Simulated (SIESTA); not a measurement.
C:

```
CELL_PARAMETERS angstrom
2.52210 0.00000 0.00000
-1.26105 2.18420 0.00000
0.00000 0.00000 8.23710
ATOMIC_POSITIONS crystal
C 0.66667 0.33333 0.84375
C 0.33333 0.66667 0.34375
C 0.66667 0.33333 0.65625
C 0.33333 0.66667 0.15625
C 0.00000 0.00000 0.90625
C 0.00000 0.00000 0.40625
C 0.00000 0.00000 0.59375
C 0.00000 0.00000 0.09375
```

This is a hexagonal form of diamond, not graphite.

Base run:

```yaml
Program: SIESTA 5.4.2
Functional: B86bPBE
Potentials_or_basis: PseudoDojo 0.4 standard (PBE files)
Basis: DZP (energy shift 0.002 Ry)
Grid_cutoff: 500 Ry
Energy_shift: 0.002 Ry
k_mesh: 12 × 12 × 4
Occupations: fermi-dirac, width 0.05 eV
Spin: no spin polarisation
```

Its results: band gap on the k mesh 4.62 eV, indirect (least direct gap 5.30 eV); pressure 12.2 GPa; largest force 0.328 eV/Å.

**Question.** The run is repeated on the same cell with these changes: functional from B86bPBE to vdW-DF2. What comes out?

**Answer.** Band gap on the k mesh 5.02 eV, indirect (least direct gap 5.51 eV); pressure 30.8 GPa; largest force 0.351 eV/Å.

Caveats: the potentials were made for another functional, which shifts forces and pressure; the basis of atomic orbitals isn't converged, which shifts pressures, moduli and gaps; the pressure on the cell as given is tens of GPa (some runs).

Not every run made on this cell is shown here.

Wall-clock times with 8 atoms in the input: B86bPBE band structure, 2.5 min; vdW-DF2 band structure, 3 min. They ran on one thread of Intel Xeon Platinum 8488C (Sapphire Rapids). Launch command: `siesta < C.fdf > C.out 2>&1`. This isn't a like-for-like benchmark. The hosts were shared with other jobs, which can slow a run.
